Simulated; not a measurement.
The system is Ti2O.

```xyz
3
Lattice="2.9194 0.0000 0.0000 -1.4597 2.5283 0.0000 0.0000 0.0000 4.7130" Properties=species:S:1:pos:R:3 pbc="T T T"
Ti    0.0000    1.6855    3.3993
Ti    1.4597    0.8428    1.3137
O     0.0000    0.0000    0.0000
```

Base run:

- Program: an electronic-structure code
- Functional: PBEsol
- Potentials or basis: all-electron LAPW, scalar-relativistic
- Cutoff: 319 eV (chosen from the basis error)
- Basis error allowed: 0.002 eV/atom
- k mesh: 10 × 10 × 6
- Occupations: fermi-dirac, width 0.05 eV
- Spin: no spin polarisation

Its results: band gap on the k mesh none (metal or under the smearing width); pressure 4.4 GPa; largest force 1.331 eV/Å.

Q: The run is repeated on the same cell with these changes: hubbard terms from none to Ti d U = 8 eV. What comes out?

A: Band gap on the k mesh none (metal or under the smearing width); pressure 47.0 GPa; largest force 4.176 eV/Å.

Caveats: forces of over 1 eV/Å show positions far from the minimum, so gaps and moduli don't describe the material at rest; the density of states is complete only up to the lowest level of the last band computed; semilocal functionals often make such compounds metallic where correlation or magnetic order opens a gap, which also shifts bond lengths (some runs); the pressure on the cell as given is tens of GPa (some runs); U is the effective U less J, on atomic orbitals that reach past the spheres (some runs); U without spin polarisation on a metal has little footing (some runs).

Of two timed runs behind this (inputs of 3 atoms), the shorter took 11 s of wall time and the longer 82 s, on 2 threads of Arm Neoverse V2. Launch command: `dft run input.yaml --threads 2 --pin off --max-ram 8192MiB --backend cpu --events-out ev --progress --plain --runs-dir out`. The hosts were shared with other jobs. The program was a development build.
